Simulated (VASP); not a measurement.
The system is GaP.

```
Ga P
1.0
     3.84172    0.00000    0.00000
    -1.92086    3.32703    0.00000
     0.00000    0.00000    6.33293
Ga P
2 2
Direct
  0.33333 0.66667 0.00005
  0.66667 0.33333 0.50005
  0.33333 0.66667 0.37395
  0.66667 0.33333 0.87395
```

Measurements of this composition are mostly on another form, of space group No. 216.

Base run:

```yaml
Program: VASP 6.6.1
Functional: PBE
Potentials_or_basis: VASP PAW PBE potentials, release 64 (Ga_d, P)
Cutoff: 520 eV
k_mesh: 8 × 8 × 4
Occupations: gaussian, width 0.014 eV
Spin: no spin polarisation
```

Its results: band gap on the k mesh 1.37 eV, direct; pressure 2.4 GPa.

The run is repeated on the same cell with these changes: functional from PBE to TPSS; occupations from gaussian, width 0.014 eV to fermi-dirac, width 0.05 eV. What comes out?

Band gap on the k mesh 1.48 eV, direct; pressure 1.4 GPa.

Caveats: the PAW data sets were made with another functional, which shifts forces and pressure a little (some runs).

Wall time of the runs with 4 atoms in the input: PBE single point, 48 s on one MPI rank of Intel Xeon Platinum 8488C (Sapphire Rapids); TPSS band structure, 7 min on one MPI rank of AMD EPYC 9R45 (Zen 5). Each time covers all that its run computed. The hosts were shared, so the times are rough.
